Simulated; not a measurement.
The system is TiCo3.

```
Co Ti
1.0
     3.57100    0.00000    0.00000
     0.00000    3.57100    0.00000
     0.00000    0.00000    3.57100
Co Ti
3 1
Cartesian
  1.7855 1.7855 0.0000
  1.7855 0.0000 1.7855
  0.0000 1.7855 1.7855
  0.0000 0.0000 0.0000
```

- Program: an electronic-structure code
- Task: single point
- Functional: PBE
- Potentials or basis: all-electron LAPW, scalar-relativistic
- Cutoff: 298 eV (chosen from the basis error)
- Basis error allowed: 0.001 eV/atom
- k mesh: 8 × 8 × 8
- Occupations: fermi-dirac, width 0.05 eV
- Spin: collinear spin, ferromagnetic start
- Starting moments: [2.0, 2.0, 2.0, 1.0] μB

On this cell: pressure 5.6 GPa; largest force zero by symmetry; net moment 2.57 μB per cell; site moments Co +1.04; Ti -0.39 μB; band gap on the k mesh none (metal or under the smearing width).

The same run follows on a disturbed copy (atoms moved at random, drawn with an rms of 0.05 Å):

```
CELL_PARAMETERS angstrom
3.57100 0.00000 0.00000
0.00000 3.57100 0.00000
0.00000 0.00000 3.57100
ATOMIC_POSITIONS crystal
Co 0.49342 0.50418 0.99762
Co 0.50456 0.99493 0.50257
Co 0.98647 0.50451 0.50420
Ti 0.99035 0.00926 0.98876
```

Question: What changes?

Answer: The energy (extrapolated to zero smearing) moves by +9.1 meV/atom; pressure 6.0 GPa; largest force 0.643 eV/Å; net moment 2.56 μB per cell; site moments Co +1.04; Ti -0.38 μB; band gap on the k mesh none (metal or under the smearing width).

Forces in eV/Å, atoms in the order of the input:
```
Co  -0.125 -0.031  0.169
Co  -0.516  0.226 -0.309
Co   0.326 -0.045 -0.366
Ti   0.315 -0.149  0.506
```

Stress tensor (GPa, compression positive):
```
 6.03 -0.16  0.09
-0.16  6.11 -0.07
 0.09 -0.07  6.01
```

Caveats: the starting moments weren't kept.

The runs don't all hold the same shells in valence.

Cost: of two timed runs behind this (PBE single point; inputs of 4 atoms), the shorter took 14 s of wall time and the longer 3.4 min, on 4 threads of Intel Xeon Platinum 8488C (Sapphire Rapids). Launch command: `dft run input.yaml --threads 4 --pin off --max-ram 12288MiB --backend cpu --events-out ev --progress --plain --runs-dir out`. The hosts were shared, and the program was a development build.
